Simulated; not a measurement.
# KAuF4 — 41K NMR of the central transition

Cell: an entry of the Crystallography Open Database (COD), its atoms then relaxed with PBE in this cell.

```cif
data_structure
_symmetry_space_group_name_H-M 'P 1'
_symmetry_Int_Tables_number 1
_cell_length_a 7.0934
_cell_length_b 7.0934
_cell_length_c 7.0934
_cell_angle_alpha 130.050
_cell_angle_beta 130.050
_cell_angle_gamma 73.327
_cell_volume 204.16
loop_
_atom_site_label
_atom_site_type_symbol
_atom_site_fract_x
_atom_site_fract_y
_atom_site_fract_z
_atom_site_occupancy
K1 K 0.25000 0.25000 0.00000 1
K2 K 0.75000 0.75000 0.00000 1
Au3 Au 0.50000 0.00000 0.50000 1
Au4 Au 0.00000 0.50000 0.50000 1
F5 F 0.78375 0.28375 0.82766 1
F6 F 0.28375 0.45610 0.50000 1
F7 F 0.45610 0.95610 0.17234 1
F8 F 0.95610 0.78375 0.50000 1
F9 F 0.71625 0.54390 0.50000 1
F10 F 0.21625 0.71625 0.17234 1
F11 F 0.04390 0.21625 0.50000 1
F12 F 0.54390 0.04390 0.82766 1
```

Sites (sets of like atoms) are named by element and the number of their first atom in this list.

All values are calculated (DFT, PBE, plane waves and PAW, scalar-relativistic, 420 eV cutoff, Γ-centred 5×5×5 k-points, Fermi–Dirac smearing 0.02 eV), not measured.

41K has I = 3/2 and Q = 73.40 mb (Pyykkö 2018); at 28.2 T its Larmor frequency is ν₀ = 30.8 MHz. Only the quadrupole interaction is simulated: positions count from each site's isotropic chemical shift, and J coupling is left out, as are shift anisotropy and dipolar coupling, which fast spinning averages.

(1) What does the 41K spectrum (fast magic-angle spinning) show for each site?

Results:

(1) 

| site | first shell | C_Q (MHz) | η | P_Q (MHz) | δ_QIS (ppm) | breadth (kHz) |
| --- | --- | --- | --- | --- | --- | --- |
| K | 8 F at 2.68 Å | 0.359 | 0.00 | 0.359 | -3.41 | 0.225 |

δ_QIS = −(ν_Q²/30ν₀²)[I(I+1) − 3/4](1 + η²/3) × 10⁶ ppm with ν_Q = 3|C_Q|/[2I(2I−1)]; it falls as 1/B₀² in ppm, and the breadth as 1/B₀ in kHz.

An axis of threefold or higher order runs through K, so V_zz lies along it and η is zero.

Cost: the run behind this (12 atoms in its input) needed 42 s of wall time on one thread of Arm Neoverse V1, with a peak memory of 0.58 GiB. Command: `dft run input.yaml --threads 1 --pin off --max-ram 3072MiB --backend cpu --events-out ev --progress --plain --runs-dir out`. The host was shared, so the time is rough. The program was a development build.
